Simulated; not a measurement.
Phonons of BaAlGeH (P3m1)

```yaml
crystal:
  lattice:
    - [4.32883, 0.00000, 0.00000]
    - [-2.16441, 3.74888, 0.00000]
    - [0.00000, 0.00000, 5.09145]
  atoms:
    - { symbol: Ba, position: [0.00000, 0.00000, 0.99773] }
    - { symbol: Al, position: [0.66667, 0.33333, 0.53659] }
    - { symbol: Ge, position: [0.33333, 0.66667, 0.45185] }
    - { symbol: H, position: [0.66667, 0.33333, 0.87872] }
```

Computed, not measured; unless marked otherwise by PBEsol, all-electron LAPW, scalar-relativistic. k mesh 6×6×4, fixed occupations, basis error target 1 meV/atom. The cell was relaxed by PAW under this functional.

Atoms are displaced by 0.01 Å in the primitive cell, which gives the zone-centre modes alone. Negative values stand for unstable modes. The zone centre has no LO-TO term.

Is the structure dynamically stable at these wave vectors?

Yes, no mode is unstable there; wave vectors off this mesh aren't tested.

How do the optical zone-centre modes decompose, and which are active?

Point group 3m: Γ_opt = 3A1 + 3E.

| label | cm⁻¹ | activity | mostly |
| --- | --- | --- | --- |
| A1 | 107.6 | IR and Raman | Ge (66 %) |
| E | 117.1 | IR and Raman | Ge (46 %) |
| A1 | 208.2 | IR and Raman | Al (86 %) |
| E | 323.9 | IR and Raman | Al (77 %) |
| E | 846.5 | IR and Raman | H (100 %) |
| A1 | 1241.0 | IR and Raman | H (97 %) |

How well do frozen-core PAW files reproduce these all-electron values?

With a cutoff of 420 eV and displacements of 0.0025 Å, the r.m.s. difference over the modes is 0.9 cm⁻¹; the largest difference is 1243.8 (PAW) against 1241.0 cm⁻¹ (LAPW).

The cell is scaled evenly to 81.386 and 83.865 Å³ (from 82.625), with free atoms relaxed and the shape held, so these aren't the values under hydrostatic pressure. What are the mode Grüneisen parameters γ = −d ln ω/d ln V?

For the highest mode, 1247.4 cm⁻¹ in the small cell and 1239.7 in the large one give γ ≈ 0.21. From the change of the dynamical matrix on each mode:

```tsv
point	cm⁻¹	γ
Gamma	107.6	1.71
Gamma	117.1	1.55
Gamma	208.2	0.75
Gamma	323.9	1.42
Gamma	846.5	1.23
Gamma	1241.0	0.21
```

Linear response on PAW files adds the field. What are the dielectric tensor, the Born charges and the LO shift?

ε∞ = (16.44, 16.44, 13.18) along x, y, z with local fields. Born charges (xx, yy, zz): Ba1 (1.79, 1.79, 2.21); Al2 (2.47, 2.47, 1.38); Ge3 (-2.87, -2.87, -2.00); H4 (-1.40, -1.40, -1.58). For q along x the macroscopic field gives longitudinal modes at 119.9 (from 117.0), 340.2 (from 324.0), 887.7 (from 846.3) cm⁻¹. For q along z the macroscopic field gives longitudinal modes at 126.1 (from 107.7), 1289.4 (from 1243.8) cm⁻¹. Without the field the optical modes lie at 107.7 (A1), 117.0 (E), 208.2 (A1), 324.0 (E), 846.3 (E), 1243.8 (A1) cm⁻¹. With the ions free to follow the field, the program's ε₀ is (20.91, 20.91, 19.44).

Known limits: zone-boundary modes aren't tested; the frozen-core PAW files of the compared runs were fitted under PBE, their cores solved anew for this functional; field response not resolved by the mesh; semilocal gaps are low, and ε∞ tends to come out large.

Run times: 3 of the runs behind this (PBEsol phonon) took 23 s to 3.7 min of wall time each, on one thread of Intel Xeon 6975P-C (Granite Rapids). Launch command: `dft run input.yaml --threads 1 --pin off --max-ram 3072MiB --backend cpu --events-out ev --progress --plain --runs-dir out`. The hosts were shared, and the program was a development build.
